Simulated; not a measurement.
Ga₂Pt, DFT, PBEsol, all-electron LAPW, scalar-relativistic, run on 1 thread of Arm Neoverse V1 on a shared host.

The cell is COD entry 9009033, as deposited and not checked against the literature; nothing was relaxed. The listed cell was then made from it by scaling, straining or moving an atom.

Command: `dft run input.yaml --threads 1 --pin off --max-ram 4096MiB --backend cpu --events-out ev --progress --plain --runs-dir out`

```yaml
crystal:
  lattice:
    - [-0.029555, 2.9407225, 2.9407225]
    - [2.9407225, -0.029555, 2.9407225]
    - [2.9407225, 2.9407225, -0.029555]
  atoms:
    - { symbol: Ga, position: [0.25, 0.25, 0.25] }
    - { symbol: Ga, position: [0.75, 0.75, 0.75] }
    - { symbol: Pt, position: [0.0, 0.0, 0.0] }
kpoints:
  mp_grid: { grid: [12, 12, 12] }
  band_path:
    path:
      - [0.0, 0.0, 0.0]
      - [0.5, 0.5, 0.5]
      - [0.2525443832, 0.5, 0.7474556168]
      - [-0.2525443832, 0.2525443832, 0.5]
      - [0.0, 0.0, 0.5]
      - [0.0, 0.0, 0.0]
      - [-0.3762721916, 0.0, 0.3762721916]
      - [0.0, 0.3762721916, 0.6237278084]
      - [0.0, 0.5, 0.5]
    npoints: 5
scf:
  occupations: { method: fermi_dirac, width: 0.05 }
hamiltonian:
  xc: pbesol
  pseudopotentials: { kind: all_electron, lapw: { basis_error: 0.001 } }
output:
  forces: true
  stress: true
  eigenvalues: true
```

How large is the problem that the program sets up?

189 irreducible k-points, 645 plane waves at Γ, 51 bands.

Estimate the wall time and the peak memory.

2.9 min of wall time for 8 SCF iterations, with a peak of 1.3 GiB. Times on shared machines scatter by tens of per cent.
